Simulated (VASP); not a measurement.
Set up this calculation in VASP 6.6.1, as the native input.

```
Task                               : single point
Functional                         : HSE(alpha, omega)
Potentials or basis                : VASP PAW PBE potentials, release 64 (Tl_d, Cl)
Cutoff                             : 520 eV
k mesh                             : 4 × 4 × 4
Occupations                        : fermi-dirac, width 0.05 eV
Spin                               : no spin polarisation
Share of exact exchange            : 0.25
Grid for exact exchange (PRECFOCK) : Fast
Further INCAR settings             : ALGO = Normal; EDIFF = 1e-06; NBANDS = 17
```

TlCl:

```
CELL_PARAMETERS angstrom
0.00000 3.21955 3.21955
3.21955 0.00000 3.21955
3.21955 3.21955 0.00000
ATOMIC_POSITIONS crystal
Tl 0.00000 0.00000 0.00000
Cl 0.50000 0.50000 0.50000
```

The cell comes from a database or a generator and needn't be the stable form of this composition.

These files were run (other wordings do the same):

POSCAR

```
TlCl
1.0
    0.0000000000      3.2195507644      3.2195507644
    3.2195507644      0.0000000000      3.2195507644
    3.2195507644      3.2195507644      0.0000000000
Tl Cl
1 1
Direct
    0.0000000000      0.0000000000      0.0000000000
    0.5000000000      0.5000000000      0.5000000000
```

INCAR.step1

```
PREC = Accurate ; ENCUT = 520
EDIFF = 1E-5 ; ISMEAR = -1
SIGMA = 0.05 ; LREAL = F
LASPH = T ; NELM = 100
ALGO = Normal ; ISIF = 2
LWAVE = T ; LCHARG = F
NBANDS = 17 ; GGA = PE
```

INCAR.step2

```
PREC = Accurate ; ENCUT = 520
EDIFF = 1E-6 ; ISMEAR = -1
SIGMA = 0.05 ; LREAL = F
LASPH = T ; NELM = 100
ALGO = Normal ; ISIF = 2
LWAVE = F ; LCHARG = F
GGA = PE ; LHFCALC = T
HFSCREEN = 0.2 ; AEXX = 0.25
PRECFOCK = Fast ; NBANDS = 17
ISTART = 1
```

KPOINTS

```
regular mesh
0
Gamma
  4 4 4
```

Potentials or basis: VASP PAW PBE potentials, release 64 (Tl_d, Cl).

Run with:

```bash
$ cat potpaw_PBE.64/Tl_d/POTCAR potpaw_PBE.64/Cl/POTCAR > POTCAR
$ cp INCAR.step1 INCAR
$ mpirun -np 1 vasp_std > vasp.out
$ cp INCAR.step2 INCAR
$ mpirun -np 1 vasp_std > vasp.out
```

It gave:

* Pressure: 0.7 GPa
* Band gap on the k mesh: 3.20 eV, direct

Caveat: the k mesh is coarse (spacing up to 0.42 Å⁻¹), so the values aren't converged, least of all with exact exchange; the PAW data sets were made with another functional, which shifts forces and pressure a little; spin-orbit coupling is left out, which as a rule narrows the gap of such compounds by several tenths of an eV.

It took 100 s on 1 thread of Intel(R) Xeon(R) 6975P-C (Granite Rapids), on a shared host, peak memory 0.3 GiB.
